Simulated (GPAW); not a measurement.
Here is a GPAW 26.7.0 calculation.

Contents of run.py:

```python
from ase import Atoms
from ase.dft.bandgap import bandgap
from ase.io import write
from ase.units import Bohr, GPa
from gpaw import GPAW, PW, setup_paths
from gpaw.elf import elf_from_dft_calculation

setup_paths.insert(0, '.')

atoms = Atoms(['Cu', 'Cu', 'Cu', 'Cu', 'O', 'O'],
              cell=[[4.26, 0.0, 0.0],
                    [0.0, 4.26, 0.0],
                    [0.0, 0.0, 4.26]],
              scaled_positions=[[0.75, 0.25, 0.75],
                                [0.75, 0.75, 0.25],
                                [0.25, 0.75, 0.75],
                                [0.25, 0.25, 0.25],
                                [0.5, 0.5, 0.5],
                                [0.0, 0.0, 0.0]],
              pbc=True)

calc = GPAW(mode=PW(800),
            xc='BLYP',
            kpts={'size': (6, 6, 6), 'gamma': True},
            occupations={'name': 'fermi-dirac', 'width': 0.05},
            nbands=51,
            convergence={'density': 1e-05, 'energy': 1e-05},
            eigensolver='davidson',
            maxiter=150,
            txt='gpaw.txt')
atoms.calc = calc
energy = atoms.get_potential_energy()
forces = atoms.get_forces()
stress = atoms.get_stress()
calc.write('gs.gpw')
write('result.traj', atoms)
print(f'Energy: {energy:.6f} eV')
print('Forces (eV/A):')
print(forces.round(4))
print('Stress (GPa):', (stress / GPa).round(3))
print('Fermi level:', round(calc.get_fermi_level(), 4), 'eV')
print(f'Gap: {bandgap(calc)[0]:.4f} eV, direct: {bandgap(calc, direct=True)[0]:.4f} eV')

# fields on the real-space grid
write('density.cube', atoms, data=calc.get_pseudo_density() * Bohr**3)
write('potential.cube', atoms, data=calc.get_electrostatic_potential())
write('elf.cube', atoms, data=elf_from_dft_calculation(calc).data)

path = atoms.cell.bandpath('GXMGRX,MR', npoints=100, eps=1e-4)
bs_calc = calc.fixed_density(kpts=path, symmetry='off', nbands=72,
                             convergence={'bands': 'CBM+6.0', 'eigenstates': 1e-6}, txt='bands.txt')
bs = bs_calc.band_structure()
bs.write('bs.json')
print(f'Gap on the path: {bandgap(bs_calc)[0]:.4f} eV')
```

Potentials or basis: PAW data sets generated in the run's folder for this functional, pw.

Run with:

```console
$ gpaw-setup -f BLYP Cu O
$ OMP_NUM_THREADS=1 python run.py
```

Problem. Predict the band gap along the path.

Solution. 0.67 eV, direct.

Problem. Predict the pressure.

Solution. 8.8 GPa.

Problem. Predict the band gap on the k mesh.

Solution. 0.67 eV, direct.

Levels at the corners of the path, in eV from the valence-band top:
| point | band 25 | band 26 | band 27 | band 28 | band 29 | band 30 | band 31 | band 32 |
| --- | --- | --- | --- | --- | --- | --- | --- | --- |
| Γ | -1.57 | 0.00 | 0.00 | 0.00 | 0.67 | 1.45 | 1.45 | 7.98 |
| X | -1.20 | -1.20 | -0.39 | -0.39 | 2.39 | 2.39 | 4.40 | 4.40 |
| M | -1.21 | -1.21 | -0.65 | -0.65 | 2.09 | 2.09 | 3.99 | 3.99 |
| Γ | -1.57 | 0.00 | 0.00 | 0.00 | 0.67 | 1.45 | 1.45 | 7.98 |
| R | -0.95 | -0.58 | -0.58 | -0.58 | 2.66 | 2.66 | 2.66 | 4.97 |
| X | -1.20 | -1.20 | -0.39 | -0.39 | 2.39 | 2.39 | 4.40 | 4.40 |
| M | -1.21 | -1.21 | -0.65 | -0.65 | 2.09 | 2.09 | 3.99 | 3.99 |
| R | -0.95 | -0.58 | -0.58 | -0.58 | 2.66 | 2.66 | 2.66 | 4.97 |

Caveat: with these Cu and Au data sets, volumes or pressures lay over 1.5 % or 2 GPa off other programs in two to four cells of ten.

**What was measured.**

“Importance of surface oxygen vacancies for ultrafast hot carrier relaxation and transport in Cu2O”, 2021, arxiv:2103.03167 quotes, for a bulk crystal of Cu2O: band gap 2.17 eV (direct).

Measured gap of Cu2O: 2.17 eV (direct; quoted in “Importance of surface oxygen vacancies for ultrafast hot carrier relaxation and transport in Cu2O”, 2021, arxiv:2103.03167). This calculation gives 0.67 eV (-1.50 eV). So large a miss can be the level of theory's own, or it may mean another phase, state or a wrong row. The value is that of BLYP, without temperature or zero-point motion. Semilocal functionals fall short of measured gaps as a rule.

Timing: the BLYP band structure behind this (6 atoms in its input) took 6 min (wall time) on one thread of Arm Neoverse V2. The host was shared with other jobs, which can slow a run.
